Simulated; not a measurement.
# TaC: the effect of functional

TaC:

```
Ta C
1.0
     0.00000    2.17762    2.17762
     2.17762    0.00000    2.17762
     2.17762    2.17762    0.00000
Ta C
1 1
Direct
  0.00000 0.00000 0.00000
  0.50000 0.50000 0.50000
```

The cell isn't the ideal one: volume scaled by 0.94.

Alike in all runs:

- Program: an electronic-structure code
- Task: single point
- Potentials or basis: all-electron LAPW, scalar-relativistic
- Basis error allowed: 0.001 eV/atom
- k mesh: 10 × 10 × 10
- Occupations: fermi-dirac, width 0.05 eV
- Spin: no spin polarisation

```csv
functional,cutoff,pressure (GPa)
LDA,346 eV (chosen from the basis error),15.1
PBEsol,345 eV (chosen from the basis error),21.8
r2SCAN,346 eV (chosen from the basis error),?
```

Task: What does the run with functional r2SCAN give?

Result: Pressure 28.1 GPa.

Runs at the PBE level aren't shown here.

Time and hardware: 3 timed runs behind this (inputs of 2 atoms) took 14 to 16 s of wall time each, on one thread of Arm Neoverse V1. The hosts were shared with other jobs. The program was a development build.
